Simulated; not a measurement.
# GeSe (Fm-3m) in the unnamed code: electron localisation function with HSE06+D3(BJ)-ATM

Aim: the electron localisation function of GeSe with HSE06+D3(BJ)-ATM.

All numbers are computed with the unnamed code; they aren't measurements. Logs are shortened: lines on timing, memory, paths and dates and some standing lists are left out, and cuts for length are marked.

**1. The structure**

The structure is cubic, space group Fm-3m (No. 225). Conventional cell: a = 5.617 Å, b = 5.617 Å, c = 5.617 Å, α = 90.00°, β = 90.00°, γ = 90.00°. Se (site symmetry m-3m) is surrounded by 6 Ge at 2.81 Å. Ge (site symmetry m-3m) has 6 Se at 2.81 Å as nearest neighbours.

Measurements of this composition are mostly on another form, of space group No. 62.

**2. Electron localisation function, HSE06+D3(BJ)-ATM**

File input.yaml:

```yaml
crystal:
  lattice: { a: 5.61690731, b: 5.61690731, c: 5.61690731, alpha: 90.0, beta: 90.0, gamma: 90.0 }
  space_group: 225
  reduce_to_primitive: true
  atoms:
    - { symbol: Se, wyckoff: "4b", position: [0.5, 0.0, 0.0] }
    - { symbol: Ge, wyckoff: "4a", position: [0.0, 0.0, 0.0] }
hamiltonian:
  xc: hse06
  pseudopotentials: { kind: nc, accuracy: standard }
  dispersion: d3bjatm
kpoints:
  mp_grid: { grid: [5, 5, 5] }
scf:
  occupations: { method: fermi_dirac, width: 0.025 }
output:
  forces: true
  stress: true
  eigenvalues: true
  write_density: true
  write_potential: true
  elf: true
  volumetric_format: npy
```

Potentials or basis: PseudoDojo standard (PBE files).

On the command line:

```console
dft run input.yaml --threads 1 --pin off --max-ram 2560MiB --backend cpu --events-out ev --progress --plain --runs-dir out
```

Log:

```text
Warning: output.stress: scf.convergence.dr2_threshold = 1e-7 eV (the SCF's general default) is looser than the 2e-10 eV advised for a printed stress (1e-10 eV for each atom of the cell: 2). What an SCF threshold leaves in a stress goes as its square root, and in the free energy as the threshold itself, and one threshold admits the most on a small cell: of the crystals measured, under no hybrid functional and no lock of the moments, on runs that ended without the residual-converged pass, on stresses that held no estimate of that error, the worst erred by over 100 MPa in a component at 1e-7 eV an atom and by under 5 at 1e-10. Set scf.convergence.dr2_threshold to 2e-10 eV or tighter. The threshold is an SCF's pass mark: one that does not reach it within its budget of iterations ends unconverged, or closes short of it on a stop that the run arms, and scf.convergence.dr2_threshold's page says what that costs each kind of run
Warning: output.stress: scf.exx.energy_threshold = 1e-6 eV is looser than the 2e-8 eV advised for a stress under a hybrid functional (1e-8 eV for each atom of the cell: 2). Every SCF of the exchange loop can meet its threshold on dr2 while the loop round them stops early: no threshold on dr2 bounds what that leaves in the stress. Set scf.exx.energy_threshold to 2e-8 eV or tighter. The threshold is the loop's pass mark: a loop that does not reach it within its budget of cycles ends unconverged, and scf.exx.energy_threshold's page has the law
Warning: RAYON_NUM_THREADS=1 ignored (pool sized by the plan → 1); use --threads N
crystal.space_group: 225 is read as Fm-3m: the typed cell holds Se4Ge4 (Se 4b, Ge 4a). Least distances (Å): Se–Se 3.972, Se–Ge 2.808, Ge–Ge 3.972
crystal.space_group generates its sites in this order, which a site index counts, at these fractional coordinates of the primitive cell where crystal.reduce_to_primitive is true, and else of the cell that is read (crystal.supercell repeats the list replica by replica, and crystal.defects acts on that): 0: Se [0.500000, 0.500000, 0.500000]; 1: Ge [0.000000, 0.000000, 0.000000];
Engine: dft, x86_64-unknown-linux-gnu
Pseudopotentials: kind: nc
Pseudopotential: Se, nc, valence charge 16, recommended cutoff 1170.089609 eV (normal), Se.nc.paw (PseudoDojo's, or run here from an input of PseudoDojo's; its table is named by hamiltonian.pseudopotentials.accuracy)
Pseudopotential: Ge, nc, valence charge 14, recommended cutoff 1061.244064 eV (normal), Ge.nc.paw (PseudoDojo's, or run here from an input of PseudoDojo's; its table is named by hamiltonian.pseudopotentials.accuracy)
Functional definition: HSE06
  parameter a = 0.25
  parameter omega = 0.11/bohr
  exchange = pbe_x - a*pbe_x_sr(omega) + a*exact_x_sr(omega)
  correlation = pbe_c
Crystal: 2 atoms, lattice volume = 44.303 Å³
Basis set: ecut = 1170.089609 eV, 4015 PW (Γ), exchange–correlation on 90×90×90 points (8 copies of the dense FFT grid, shifted against one another)
Bands: 19, of which v1, the nominal top of the filled ones, is band 15 counted from 1 (14 counted from 0)
Symmetry: 48 space group operations
Space group: Fm-3m (ITA 225), of the structure as read, at distance tolerance 3.5e-5 Å
k-points: 10 of 125
Non-local potential: Se, projectors of the file, l = 0: 2, l = 1: 2, l = 2: 2
Non-local potential: Ge, projectors of the file, l = 0: 2, l = 1: 2, l = 2: 2
Initial density: superposition of atomic densities (chi_scale 0.1, normalization cell, long waves kept (reshape's long-wave potential 0.00 eV rms))
Initial wavefunctions: pseudopotential atomic-orbital guess
Functional: x = pbe(κ = 0.804, μ = 0.2195149727645171), c = pbe(β = 0.06672455060314922), warm-up for x = pbe(κ = 0.804, μ = 0.2195149727645171) + 0.25 (exact − pbe) at short range (hse, ω = 0.20786987370883472 Å⁻¹), c = pbe(β = 0.06672455060314922); HSE06 as pw.x's `hse` composes it (authors' and Libxc's form: `xc: wpbeh`)
SCF iter   1: F=—  HF=-5731.008954 eV  |F-HF|=—  |Δ(HF+E_count)|=         —  Δρ=3.54e-2  dr2=6.72e-1  ethr=1.00e-1  ⟨swp⟩=6.7  Hψ=592  notcnv=0
preconditioner: auto → none  [insulator: Δε(μ)=0.865 eV  Ē_g=9.991 eV  σ=0.025 eV  W_gap=1.00  n_scr=14 (ndim 8)  ℏωp=17.6 eV  f_vac=0.000  D(μ)=0.00/eV (n_scr^D=0)]
SCF iter   2: F=—  HF=-5730.824722 eV  |F-HF|=—  |Δ(HF+E_count)|=   1.84e-1  Δρ=1.41e-2  dr2=1.17e-1  ethr=2.24e-3  ⟨swp⟩=4.3  Hψ=495  notcnv=0
iter 3 solved again at ethr=3.54e-5 eV; its pass at ethr=3.91e-4 eV (dr2=1.06e-2 eV) is discarded
SCF iter   3: F=—  HF=-5730.800849 eV  |F-HF|=—  |Δ(HF+E_count)|=   2.39e-2  Δρ=6.28e-3  dr2=1.02e-2  ethr=3.54e-5  ⟨swp⟩=2.5  Hψ=823  notcnv=0
SCF iter   4: F=—  HF=-5730.800720 eV  |F-HF|=—  |Δ(HF+E_count)|=   1.29e-4  Δρ=1.06e-3  dr2=2.24e-4  ethr=3.41e-5  ⟨swp⟩=2.0  Hψ=380  notcnv=0
SCF iter   5: F=-5730.800856 eV  HF=-5730.800858 eV  |F-HF|=1.76e-6  |Δ(HF+E_count)|=   1.38e-4  Δρ=3.14e-4  dr2=7.82e-6  ethr=7.47e-7  ⟨swp⟩=3.1  Hψ=492  notcnv=0
SCF 1 stopped early in 5 iterations: F = -5730.800856 eV  dr2 = 7.82e-6
Initial density: handed on by an earlier stage of this run
Initial wavefunctions: those handed on with the density
Functional: x = pbe(κ = 0.804, μ = 0.2195149727645171) + 0.25 (exact − pbe) at short range (hse, ω = 0.20786987370883472 Å⁻¹), c = pbe(β = 0.06672455060314922); HSE06 as pw.x's `hse` composes it (authors' and Libxc's form: `xc: wpbeh`)
Exchange kernel: α = 0.2500, screened, ω = 0.2079 Å⁻¹, Wigner–Seitz truncation, v(0) = 1043.8166 eV·Å³, q-mesh 5×5×5, nearest image of the exchange supercell L = 19.86 Å, pair-density grid 30×30×30 (sized by the pseudopotential files, 40×40×40 at the most), exact exchange by density-matrix convolution
Frozen-core exchange: scaled_semilocal
SCF iter   1: F=—  HF=-5554.379763 eV  |F-HF|=—  |Δ(HF+E_count)|=         —  Δρ=4.45e-2  dr2=3.02e-1  ethr=2.61e-7  ⟨swp⟩=5.8  Hψ=959  notcnv=0
preconditioner: auto → none  [insulator: Δε(μ)=1.362 eV  Ē_g=20.424 eV  σ=0.025 eV  W_gap=1.00  n_scr=14 (ndim 8)  ℏωp=24.9 eV  f_vac=0.009  D(μ)=0.00/eV (n_scr^D=0)]
SCF iter   2: F=—  HF=-5554.241561 eV  |F-HF|=—  |Δ(HF+E_count)|=   1.38e-1  Δρ=1.31e-2  dr2=2.20e-2  ethr=2.61e-7  ⟨swp⟩=5.0  Hψ=808  notcnv=0
SCF iter   3: F=—  HF=-5554.255970 eV  |F-HF|=—  |Δ(HF+E_count)|=   1.44e-2  Δρ=3.54e-3  dr2=1.84e-3  ethr=2.61e-7  ⟨swp⟩=4.6  Hψ=674  notcnv=0
SCF iter   4: F=—  HF=-5554.255276 eV  |F-HF|=—  |Δ(HF+E_count)|=   6.94e-4  Δρ=4.76e-4  dr2=7.18e-5  ethr=2.61e-7  ⟨swp⟩=4.0  Hψ=554  notcnv=0
SCF iter   5: F=-5554.255392 eV  HF=-5554.255400 eV  |F-HF|=8.29e-6  |Δ(HF+E_count)|=   1.24e-4  Δρ=1.67e-4  dr2=1.33e-5  ethr=1.81e-7  ⟨swp⟩=3.8  Hψ=453  notcnv=0
SCF 2 stopped early in 5 iterations: F = -5554.255392 eV  dr2 = 1.33e-5
hybrid outer 1: dexx = +3.194e-2 eV, tail = 1.78e-4 eV
Exchange kernel: α = 0.2500, screened, ω = 0.2079 Å⁻¹, Wigner–Seitz truncation, v(0) = 1043.8166 eV·Å³, q-mesh 5×5×5, nearest image of the exchange supercell L = 19.86 Å, pair-density grid 30×30×30 (sized by the pseudopotential files, 40×40×40 at the most), exact exchange by density-matrix convolution
Frozen-core exchange: scaled_semilocal
SCF iter   1: F=—  HF=-5554.260637 eV  |F-HF|=—  |Δ(HF+E_count)|=         —  Δρ=6.88e-4  dr2=5.32e-5  ethr=2.96e-6  ⟨swp⟩=3.0  Hψ=493  notcnv=0
preconditioner: auto → none  [insulator: Δε(μ)=1.375 eV  Ē_g=11.440 eV  σ=0.025 eV  W_gap=1.00  n_scr=14 (ndim 8)  ℏωp=17.6 eV  f_vac=0.011  D(μ)=0.00/eV (n_scr^D=0)]
SCF iter   2: F=—  HF=-5554.260612 eV  |F-HF|=—  |Δ(HF+E_count)|=   2.53e-5  Δρ=9.97e-5  dr2=1.34e-6  ethr=1.50e-7  ⟨swp⟩=3.0  Hψ=441  notcnv=0
SCF iter   3: F=—  HF=-5554.260615 eV  |F-HF|=—  |Δ(HF+E_count)|=   2.61e-6  Δρ=2.51e-5  dr2=7.37e-8  ethr=1.95e-9  ⟨swp⟩=3.7  Hψ=520  notcnv=0
SCF iter   4: F=-5554.260615 eV  HF=-5554.260615 eV  |F-HF|=9.37e-11  |Δ(HF+E_count)|=   3.14e-8  Δρ=1.13e-6  dr2=3.01e-9  ethr=2.32e-10  ⟨swp⟩=3.2  Hψ=425  notcnv=0
SCF 3 converged in 4 iterations: F = -5554.260615 eV  dr2 = 3.01e-9
  Residual-converged pass: ⟨swp⟩=3.5  Hψ=447  notcnv=0  max |occ|·‖R‖ = 2.3e-6 eV (tolerance 2.4e-6 eV)  dr2=2.98e-9  max |Δocc| = 4.8e-20
hybrid outer 2: dexx = +5.393e-6 eV, tail = 8.65e-8 eV, Δε = 1.29e-2 eV (about 2.43e-4 eV left of the loop's levels)
Exchange kernel: α = 0.2500, screened, ω = 0.2079 Å⁻¹, Wigner–Seitz truncation, v(0) = 1043.8166 eV·Å³, q-mesh 5×5×5, nearest image of the exchange supercell L = 19.86 Å, pair-density grid 30×30×30 (sized by the pseudopotential files, 40×40×40 at the most), exact exchange by density-matrix convolution
Frozen-core exchange: scaled_semilocal
SCF iter   1: F=—  HF=-5554.260617 eV  |F-HF|=—  |Δ(HF+E_count)|=         —  Δρ=1.46e-5  dr2=1.94e-8  ethr=1.44e-9  ⟨swp⟩=4.7  Hψ=540  notcnv=0
preconditioner: auto → none  [insulator: Δε(μ)=1.375 eV  Ē_g=11.439 eV  σ=0.025 eV  W_gap=1.00  n_scr=14 (ndim 8)  ℏωp=17.6 eV  f_vac=0.011  D(μ)=0.00/eV (n_scr^D=0)]
SCF iter   2: F=-5554.260617 eV  HF=-5554.260617 eV  |F-HF|=1.27e-11  |Δ(HF+E_count)|=   1.05e-8  Δρ=5.33e-7  dr2=1.57e-10  ethr=6.20e-11  ⟨swp⟩=3.0  Hψ=442  notcnv=0
SCF 4 converged in 2 iterations: F = -5554.260617 eV  dr2 = 1.57e-10
  Residual-converged pass: ⟨swp⟩=3.0  Hψ=380  notcnv=0  max |occ|·‖R‖ = 2.2e-6 eV (tolerance 2.4e-6 eV)  dr2=1.57e-10  max |Δocc| = 8.5e-22
hybrid outer 3: dexx = +2.172e-9 eV, tail = 3.54e-10 eV, Δε = 1.71e-4 eV (about 9.60e-6 eV left of the loop's levels), ΔF = 3.37e-28 eV/Å (tail 9.08e-29)
hybrid SCF converged: 3 outer / 11 inner (+5 warm-up), last move |dexx| = 2.17e-9 eV, tail = 3.54e-10 eV
Stability not checked: this state was not tested for a lower state beside it, because the functional holds exact exchange (a hybrid, or Hartree-Fock), whose exchange loop this test does not read (fock_operator; see scf.lower_state_search)
Free energy (F): -5554.260617 eV
Frozen-core exchange: scaled_semilocal
Harris-Foulkes:  -5554.260617 eV  (|F-HF|=1.27e-11)
Internal energy: -5554.260617 eV  (E = F + TS)
E sigma→0 (E₀):  -5554.260617 eV
Fermi energy:    10.462822 eV
--- Per-component energies (eV) ---
  E_band       = -507.756604
  E_kinetic    = 3904.238795
  E_local      = -3977.469807  (includes V_loc(G=0)·N_el)
  E_nonlocal   = -2684.945952
  E_hartree    = 1557.953744
  E_xc         = -970.863981
  E_vxc        = -665.058786  (∫ρ·V_xc dr)
  E_exx        = -100.214071  (= α·E_x^exact, valence–valence)
  E_ewald      = -3282.155575
  E_disp       = -0.803770  (pairwise vdW)
  E_smearing   = -0.000000  (= −TS)
  E_closure    = 0.000001  (closes the sum)
  Σ components = -5554.260617   (vs F -5554.260617, Δ=-9.09e-13)
--- Forces (eV/Å), atoms counted from 1 ---
  atom   1  Se     0.00000000     0.00000000    -0.00000000
  atom   2  Ge     0.00000000    -0.00000000     0.00000000
  max |Σ_I F_I| component: 3.30e-28 eV/Å
--- Stress (GPa, compression-positive) ---
       -3.768763      -0.000000      -0.000000
       -0.000000      -3.768763      -0.000000
       -0.000000      -0.000000      -3.768763
  P = ⅓ Tr σ = -3.7688 GPa (-37.688 kbar)
--- Band table (eV; the first three rows and the last of 10) ---
  k-point 0: bands = ["-38.1692", "-38.1692", "-38.1640", "-38.1640", "-38.1640", "-15.8017", "-15.8017", "-15.7961", "-15.7961", "-15.7961", "-6.3514", "4.1196", "7.4151", "7.4151", "7.4151", "14.7926", "14.7926", "14.7926", "17.0625"]
  k-point 1: bands = ["-38.1692", "-38.1692", "-38.1639", "-38.1639", "-38.1639", "-15.8036", "-15.8036", "-15.7957", "-15.7942", "-15.7942", "-5.9244", "2.2902", "7.4723", "7.4723", "8.5772", "13.1132", "13.1132", "13.1509", "17.2101"]
  k-point 2: bands = ["-38.1691", "-38.1691", "-38.1639", "-38.1639", "-38.1639", "-15.8069", "-15.8069", "-15.7953", "-15.7906", "-15.7906", "-4.9424", "-0.0624", "7.6732", "7.6732", "9.7765", "11.1516", "11.3556", "11.3556", "19.2968"]
  k-point 9: bands = ["-38.1693", "-38.1691", "-38.1638", "-38.1638", "-38.1637", "-15.8136", "-15.8028", "-15.7952", "-15.7913", "-15.7878", "-4.3838", "0.6319", "4.5101", "4.6274", "8.5471", "11.9621", "15.7298", "15.7419", "17.3276"]
```

Wall time 6.9 min (1 thread of AMD EPYC 7B13 (Zen 3), shared host); peak memory 1.1 GiB.

Results:

| Item | Value |
| --- | --- |
| Free energy | -5554.2606 eV |
| Pressure | -3.8 GPa |

Caveat: this odd mesh misses L, where the gap lies, so gap, dielectric constants and Born charges aren't listed; the potentials were made for another functional, which shifts forces and pressure; the thresholds are loose for stress.
